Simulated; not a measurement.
Space group Fm-3m (No. 225). a = 5.166 Å, b = 5.166 Å, c = 5.166 Å, α = 90.00°, β = 90.00°, γ = 90.00°
| atom | site | symmetry | x | y | z |
| --- | --- | --- | --- | --- | --- |
| Zr | 4a | m-3m | 0.0000 | 0.0000 | 0.0000 |
| S | 4b | m-3m | 0.5000 | 0.0000 | 0.0000 |

Equation of state of this ZrS structure (not necessarily the ground state), with shape and atoms relaxed at each volume where symmetry leaves them free. It has no gap at any of these volumes. These are results of DFT PBEsol, scalar-relativistic, plane waves, PAW, not measurements.

Settings: cutoff 420 eV, Γ-centred mesh 14×14×14 on the computed 2-atom cell, Gaussian smearing of 0.10 eV; no spin polarisation.

```tsv
V (Å³/atom)	E − E(largest V) (meV/atom)	P (GPa)
15.167	76.71	25.08
15.684	8.92	17.19
16.201	-35.39	10.50
16.718	-59.78	4.82
17.235	-67.26	-0.01
17.752	-60.36	-4.11
18.269	-41.27	-7.59
18.958	0.00	-11.41
```

Problem. Fit a third-order Birch–Murnaghan equation to E(V).

Solution. V0 = 17.23 Å³/atom, B0 = 148 GPa, B0' = 4.4.

Timing: 5 of the runs behind this (inputs of 2 atoms) needed 4.7 to 8.6 s of wall time each (median 6.2 s), on one thread of Intel Xeon 6975P-C (Granite Rapids) or Intel Xeon Platinum 8259CL (Skylake/Cascade Lake). The hosts were shared, so the times are rough. The program was a development build.
